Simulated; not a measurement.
The cell is the one relaxed in the Materials Project (mp-1534), not relaxed further here; entries there can be hypothetical.

YS: DFT, LDA, PAW with the program's default frozen-core files, scalar-relativistic.

```yaml
crystal:
  lattice:
    - [0.0, 2.7624959638, 2.7624959638]
    - [2.7624959638, 0.0, 2.7624959638]
    - [2.7624959638, 2.7624959638, 0.0]
  atoms:
    - { symbol: "Y", position: [0.5, 0.5, 0.5] }
    - { symbol: S, position: [0.0, 0.0, 0.0] }
kpoints:
  mp_grid: { grid: [10, 10, 10] }
  band_path:
    path:
      - [0.0, 0.0, 0.0]
      - [0.5, 0.0, 0.5]
      - [0.625, 0.25, 0.625]
      - [0.375, 0.375, 0.75]
      - [0.0, 0.0, 0.0]
      - [0.5, 0.5, 0.5]
      - [0.5, 0.25, 0.75]
      - [0.5, 0.0, 0.5]
    npoints: 8
scf:
  occupations: { method: fermi_dirac, width: 0.03 }
hamiltonian:
  xc: lda
  pseudopotentials: { kind: paw }
output:
  forces: true
  stress: true
  eigenvalues: true
  efg: { contact_densities: true }
  populations: true
  bader: true
  dos: { projected: true, de: 0.2, e_range: [-14, 8] }
```

Output:

```
Y: output.efg is read without spin–orbit coupling, which moves field gradients at and beside such atoms by some per cent and up to a factor of two; PAW files take it under magnetization.noncollinear and magnetization.spin_orbit
Engine: dft
Pseudopotentials: kind: paw
Pseudopotential: Y, paw, valence charge 11, recommended cutoff 420 eV (normal)
Pseudopotential: S, paw, valence charge 6, recommended cutoff 420 eV (normal)
Functional definition: SPW92
  exchange = slater_x
  correlation = pw_c
Crystal: 2 atoms, lattice volume = 42.163 Å³
Basis set: ecut = 420 eV, 869 PW (Γ)
Bands: 13, of which v1, the nominal top of the filled ones, is band 9 counted from 1 (8 counted from 0)
Symmetry: 48 space group operations
Space group: Fm-3m (ITA 225), of the structure as read, at distance tolerance 3.5e-5 Å
k-points: 47 of 1000
Non-local potential: Y, projectors of the file, l = 0: 3, l = 1: 2, l = 2: 2, l = 3: 1
Non-local potential: S, projectors of the file, l = 0: 2, l = 1: 2, l = 2: 2
PAW form: soft (Blöchl's): semilocal exchange-correlation on the pseudo side does not see the compensation charge
PAW frozen core: Y, regenerated for the run's functional, and the local potential with it (the file was generated under x = pbe(κ = 0.804, μ = 0.2195149727645171), c = pbe(β = 0.06672455060314922))
PAW frozen core: S, regenerated for the run's functional, and the local potential with it (the file was generated under x = pbe(κ = 0.804, μ = 0.2195149727645171), c = pbe(β = 0.06672455060314922))
PAW one-centre angular grid: Y, 590 points (default); XC on 64 Gauss nodes
PAW one-centre angular grid: S, 110 points (default); XC on 64 Gauss nodes
Initial density: superposition of atomic densities (neutral atoms: chi_scale 0, normalization atom), corrected by the library's trained network
Initial wavefunctions: pseudopotential atomic-orbital guess
Functional: x = slater, c = lda
SCF iter   1: F=—  HF=-4619.470598 eV  |F-HF|=—  |Δ(HF+E_count)|=         —  Δρ=5.56e-3  dr2=7.77e-3  ethr=1.77e-3  ⟨swp⟩=6.1  Hψ=3482  notcnv=0
preconditioner: auto → Kerker (q_TF=auto, 2.345 Å⁻¹)  [metal: Δε(μ)=0.050 eV  Ē_g=9.125 eV  σ=0.030 eV  W_gap=0.38  n_scr=14 (ndim 8)  ℏωp=17.2 eV  f_vac=0.000  D(μ)=1.20/eV (n_scr^D=8)]
SCF iter   2: F=—  HF=-4619.467235 eV  |F-HF|=—  |Δ(HF+E_count)|=   3.36e-3  Δρ=3.22e-3  dr2=3.32e-3  ethr=4.57e-5  ⟨swp⟩=2.0  Hψ=1118  notcnv=0
SCF iter   3: F=—  HF=-4619.466383 eV  |F-HF|=—  |Δ(HF+E_count)|=   8.52e-4  Δρ=8.04e-4  dr2=3.00e-4  ethr=1.95e-5  ⟨swp⟩=2.5  Hψ=1086  notcnv=0
SCF iter   4: F=—  HF=-4619.466296 eV  |F-HF|=—  |Δ(HF+E_count)|=   8.65e-5  Δρ=2.76e-4  dr2=2.39e-5  ethr=1.77e-6  ⟨swp⟩=2.2  Hψ=783  notcnv=0
SCF iter   5: F=—  HF=-4619.466293 eV  |F-HF|=—  |Δ(HF+E_count)|=   3.85e-6  Δρ=2.94e-5  dr2=6.01e-7  ethr=1.40e-7  ⟨swp⟩=2.0  Hψ=818  notcnv=0
SCF iter   6: F=-4619.466293 eV  HF=-4619.466293 eV  |F-HF|=5.53e-9  |Δ(HF+E_count)|=   1.28e-7  Δρ=3.82e-6  dr2=9.13e-9  ethr=5.88e-10  ⟨swp⟩=5.6  Hψ=2764  notcnv=0
SCF 1 converged in 6 iterations: F = -4619.466293 eV  dr2 = 9.13e-9
  greatest PAW one-centre occupation: 0.992 electrons in one spin orbital (limit 2), on the Y atom at site 0 (counted from 0), in its partial waves of l = 0
NSCF: frozen V_eff on 57 k-points
SCF converged after 6 iterations
Free energy (F): -4619.466293 eV
Harris-Foulkes:  -4619.466293 eV  (|F-HF|=5.53e-9)
Internal energy: -4619.462803 eV  (E = F + TS)
E sigma→0 (E₀):  -4619.464548 eV
Entropy (-TS):   -0.003490 eV (-1.745 meV/atom)
Fermi energy:    11.917287 eV
--- Per-component energies (eV) ---
  E_band       = -84.624105
  E_kinetic    = 416.424283
  E_local      = -627.772779  (includes V_loc(G=0)·N_el)
  E_nonlocal   = 82.732556
  E_hartree    = 197.789687
  E_xc         = -270.407762
  E_vxc        = -289.504901  (∫ρ·V_xc dr)
  E_paw        = -3293.233526  (= ΣΔE_a)
  E_vpaw       = -62.081049  (= ΣTr[D̂ρ^β])
  E_aug_tail   = 0.000003  (compensation charges beyond the density's cutoff)
  E_ewald      = -1125.478048
  E_core_change = 0.482783  (= ΣΔE_core)
  E_smearing   = -0.003490  (= −TS)
  E_closure    = 0.000000  (closes the sum)
  Σ components = -4619.466293   (vs F -4619.466293, Δ=0.00e0)
--- Forces (eV/Å), atoms counted from 1 ---
  atom   1  Y      0.00000000    -0.00000000    -0.00000000
  atom   2  S      0.00000000    -0.00000000    -0.00000000
  max |Σ_I F_I| component: 3.25e-29 eV/Å
--- Stress (GPa, compression-positive) ---
       -5.727538      -0.000000      -0.000000
       -0.000000      -5.727538       0.000000
        0.000000       0.000000      -5.727538
  P = ⅓ Tr σ = -5.7275 GPa (-57.275 kbar)
--- PAW observables at the nuclei: V_zz in 10²¹ V/m², potentials from the cell's mean, atoms counted from 1 ---
  atom   1  Y  V_zz =    +0.000000   η = 0.0000   by run symmetry: forbidden
            electrostatic potential = -5716.776522 V   contact ρ = 441917.324606 e/Å³
  atom   2  S  V_zz =    -0.000000   η = 0.0000   by run symmetry: forbidden
            electrostatic potential = -1637.258262 V   contact ρ = 19600.482532 e/Å³
--- Band table (eV; the first three rows and the last of 47) ---
  k-point 0: bands = ["-31.3826", "-11.3614", "-11.3614", "-11.3614", "-3.0667", "8.5275", "8.5275", "8.5275", "11.6968", "11.6968", "11.6968", "12.5147", "12.5147"]
  k-point 1: bands = ["-31.3800", "-11.4034", "-11.3644", "-11.3644", "-2.9581", "7.9728", "8.2467", "8.2467", "11.8104", "11.8949", "11.8949", "12.9655", "12.9655"]
  k-point 2: bands = ["-31.3732", "-11.5105", "-11.3722", "-11.3722", "-2.6663", "6.8957", "7.6875", "7.6875", "12.0167", "12.4120", "12.4120", "14.0833", "14.0833"]
  k-point 46: bands = ["-31.3469", "-11.5988", "-11.5428", "-11.5050", "-2.2165", "6.6136", "6.6138", "6.9273", "11.8469", "13.5844", "14.4870", "15.2410", "15.6047"]
--- Löwdin populations: 2 sites ---
  site symbol       q [e]
     0      Y     10.6918
     1      S      6.2257
  spilling = 0.004852 (of n_electrons = 17.000000)
--- Bader charges: 2 sites ---
  site symbol  charge [e]  shift [e]
     0      Y      1.5955     0.0000
     1      S     -1.5955     0.0000
  estimated error of the sums over rays = 5.3e-4 e
```

populations.tsv:

```
# site	symbol	l	j	q
# orbitals = lowdin
# n_electrons = 17.000000
# spilling = 0.004852
0	Y	0_4S	-	1.973925
0	Y	0_5S	-	0.413915
0	Y	1_4P	-	5.985857
0	Y	2_4D	-	2.318122
1	S	0_3S	-	1.586628
1	S	1_3P	-	4.639070
```

bader_charges.tsv:

```
# site	symbol	x_ang	y_ang	z_ang	partial_charge_e	electrons	volume_ang3	relative_density_drop	shared_charge_e	partial_wave_shift_e
# quadrature_error_electrons = 5.3e-4
0	Y	2.7625	2.7625	2.7625	1.59553	37.40447	15.92	-	1.59553	0.00003
1	S	0.0000	0.0000	0.0000	-1.59553	17.59553	26.24	-	-1.59553	0.00003
```

Spin polarisation is left out, and whether a magnetic state lies lower isn't shown here.

The run behind this (2 atoms in its input) needed 12 s (wall time) on one thread (processor not recorded). The program was a development build.
